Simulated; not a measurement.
AlO2H (started from an entry of an open crystallographic database) with hydrogen sites as listed at its r2SCAN+rVV10 geometry, run in a PAW code at 2 levels of theory. Spin-unpolarised throughout; all numbers are computed.

The HSE06 input:
```yaml
crystal:
  lattice:
    - [1.4297712343, -5.9920414664, 0.0]
    - [1.4297712343, 5.9920414664, 0.0]
    - [0.0, 0.0, 3.6957348675]
  atoms:
    - { symbol: Al, position: [0.3188809269, 0.6811190731, 0.2277863153] }
    - { symbol: Al, position: [0.6811190731, 0.3188809269, 0.7277863153] }
    - { symbol: H, position: [0.9790557543, 0.0209442457, 0.4163334038] }
    - { symbol: H, position: [0.0209442457, 0.9790557543, 0.9163334038] }
    - { symbol: O, position: [0.7089244845, 0.2910755155, 0.2282581846] }
    - { symbol: O, position: [0.2910755155, 0.7089244845, 0.7282581846] }
    - { symbol: O, position: [0.921385349, 0.078614651, 0.2237220963] }
    - { symbol: O, position: [0.078614651, 0.921385349, 0.7237220963] }
kpoints:
  mp_grid: { grid: [6, 6, 4] }
  band_path:
    path:
      - [0.0, 0.0, 0.0]
      - [-0.5, 0.5, 0.0]
      - [-0.2642338865, 0.7357661135, 0.0]
      - [0.2642338865, 0.2642338865, 0.0]
      - [0.0, 0.0, 0.5]
      - [0.2642338865, 0.2642338865, 0.5]
      - [-0.2642338865, 0.7357661135, 0.5]
      - [-0.5, 0.5, 0.5]
      - [0.0, 0.5, 0.0]
      - [0.479167, -0.479167, 0.0]
    npoints: 1
hamiltonian:
  xc: hse06
scf:
  occupations: { method: fixed }
  n_extra_bands: 6
output:
  forces: true
  stress: true
  eigenvalues: true
  write_density: true
  write_potential: true
  elf: true
  volumetric_format: npy
```

Main results, then, where recorded, the levels near the gap in eV from the Fermi energy (columns number the bands from 0), one row a point of the path (Γ, Y, C₀, Σ₀, Z, A₀, E₀, T, S, Γ–Y (0.96)):
```
Crystal: 8 atoms, lattice volume = 63.325 Å³
Symmetry: 4 space group operations
Space group: Cmc21 (ITA 36)
```
```
Basis set: ecut = 420 eV, 1229 PW (Γ), FFT grids on a1+a2, a2, a3
Bands: 22, of which v1, the nominal top of the filled ones, is band 16 counted from 1 (15 counted from 0)
k-points: 39 of 144 (time reversal used)
Exchange kernel: α = 0.2500, screened, ω = 0.2079 Å⁻¹, Wigner–Seitz truncation, v(0) = 1037.4671 eV·Å³, q-mesh 6×6×4
hybrid outer 1: dexx = +1.064e-2 eV, tail = 1.50e-5 eV
hybrid outer 2: dexx = +1.500e-7 eV, tail = 9.13e-9 eV, Δε = 1.33e-3 eV, ΔF = 4.24e-3 eV/Å
Free energy (F): -3385.385129 eV
Fermi energy:    4.093810 eV
--- Forces (eV/Å), atoms counted from 1 ---
  atom   1  Al      0.00000      0.06943      0.00281
  atom   2  Al      0.00000    -0.06943      0.00281
  atom   3  H       0.00000      0.15433    -0.14208
  atom   4  H       0.00000    -0.15433    -0.14208
  atom   5  O       0.00000    -0.08052    -0.00057
  atom   6  O       0.00000      0.08052    -0.00057
  atom   7  O       0.00000    -0.12655      0.13994
  atom   8  O       0.00000      0.12655      0.13994
--- Stress (GPa, compression-positive) ---
        0.572570       0.000000       0.000000
        0.000000       0.467364       0.000000
        0.000000       0.000000       0.231401
  P = ⅓ Tr σ = 0.4238 GPa (4.238 kbar)
```
```tsv
band_12	band_13	band_14	band_15	band_16	band_17	band_18
-1.460	-0.791	-0.759	-0.005	7.339	10.972	11.441
-1.764	-1.593	-1.227	0.000	8.686	9.743	11.313
-2.210	-1.779	-1.139	-1.073	11.348	12.080	12.471
-2.210	-1.779	-1.139	-1.073	11.348	12.080	12.471
-1.390	-1.390	-1.076	-1.076	10.297	10.297	11.900
-1.528	-1.528	-0.923	-0.923	11.321	11.321	13.384
-1.528	-1.528	-0.923	-0.923	11.321	11.321	13.384
-1.373	-1.373	-0.660	-0.660	10.756	10.756	12.036
-2.292	-1.770	-1.141	-1.019	11.505	11.715	12.841
-1.758	-1.593	-1.223	0.000	8.675	9.755	11.312
```

With HSE06 the valence top lies at Γ–Y (0.96 of the way from Γ) and the conduction bottom at Γ, 7.338 eV higher; the smallest vertical gap, at Γ, is 7.344 eV. Least and direct gap differ so little that the kind isn't settled.

Q: Another run on the same cell gave
```
Basis set: ecut = 500 eV, 1621 PW (Γ), FFT grids on a1+a2, a2, a3
Bands: 22, of which v1, the nominal top of the filled ones, is band 16 counted from 1 (15 counted from 0)
k-points: 39 of 144 (time reversal used)
hybrid outer 1: dexx = +5.167e-3 eV, tail = 9.48e-6 eV
hybrid outer 2: dexx = +1.270e-7 eV, tail = 5.15e-9 eV, Δε = 1.08e-3 eV, ΔF = 4.43e-3 eV/Å
Free energy (F): -3394.918511 eV
Fermi energy:    3.394934 eV
--- Forces (eV/Å), atoms counted from 1 ---
  atom   1  Al      0.00000      0.06677    -0.00266
  atom   2  Al      0.00000    -0.06677    -0.00266
  atom   3  H       0.00000      0.32381    -0.32455
  atom   4  H       0.00000    -0.32381    -0.32455
  atom   5  O       0.00000    -0.16488    -0.00224
  atom   6  O       0.00000      0.16488    -0.00224
  atom   7  O       0.00000    -0.10789      0.32946
  atom   8  O       0.00000      0.10789      0.32946
--- Stress (GPa, compression-positive) ---
       -2.849655       0.000000       0.000000
        0.000000      -3.332176       0.000000
        0.000000       0.000000      -3.832814
  P = ⅓ Tr σ = -3.3382 GPa (-33.382 kbar)
```
```tsv
band_12	band_13	band_14	band_15	band_16	band_17	band_18
-1.485	-0.789	-0.761	-0.005	8.505	12.173	12.882
-1.796	-1.613	-1.226	0.000	9.813	11.094	12.757
-2.233	-1.797	-1.151	-1.091	12.623	13.200	13.934
-2.233	-1.797	-1.151	-1.091	12.623	13.200	13.934
-1.412	-1.412	-1.084	-1.084	11.547	11.547	13.277
-1.547	-1.547	-0.932	-0.932	12.491	12.491	14.807
-1.547	-1.547	-0.932	-0.932	12.491	12.491	14.807
-1.395	-1.395	-0.658	-0.658	12.019	12.019	13.457
-2.314	-1.789	-1.157	-1.032	12.789	12.890	14.249
-1.789	-1.613	-1.222	0.000	9.803	11.103	12.757
```
Which level of theory gave it?

A: It is r2SCAN0, judged by the exchange loop and the size of the gap (a near hybrid could fit too), on 6×6×4; the blocks that differ from the first input, but for the band path:
```yaml
hamiltonian:
  xc: r2scan0
```
r2SCAN0 gives an indirect gap of 8.505 eV, from Y to Γ; the least direct gap is 8.511 eV at Γ. Least and direct gap differ so little that the kind isn't settled. The mean pressure at these positions is -3.3 GPa, compression counted positive. The stress of a hybrid is loosely converged here.

Totals of different functionals can't be compared.

The meshes of the hybrids are coarse, so their gaps aren't converged to the digits shown.

Timing: 5 timed runs behind this (inputs of 8 atoms) took 11 s to 2 min of wall time each (median 55 s), on 4 threads of Arm Neoverse V1. Among them: r2SCAN+rVV10 relaxation, 55 s; HSE06 single point, 82 s; r2SCAN0 single point, 2 min. Launch command: `dft run input.yaml --threads 4 --pin off --max-ram 7372MiB --backend cpu --events-out ev --progress --plain --runs-dir out`. This isn't a like-for-like benchmark. The hosts were shared with other jobs. The program was a development build.
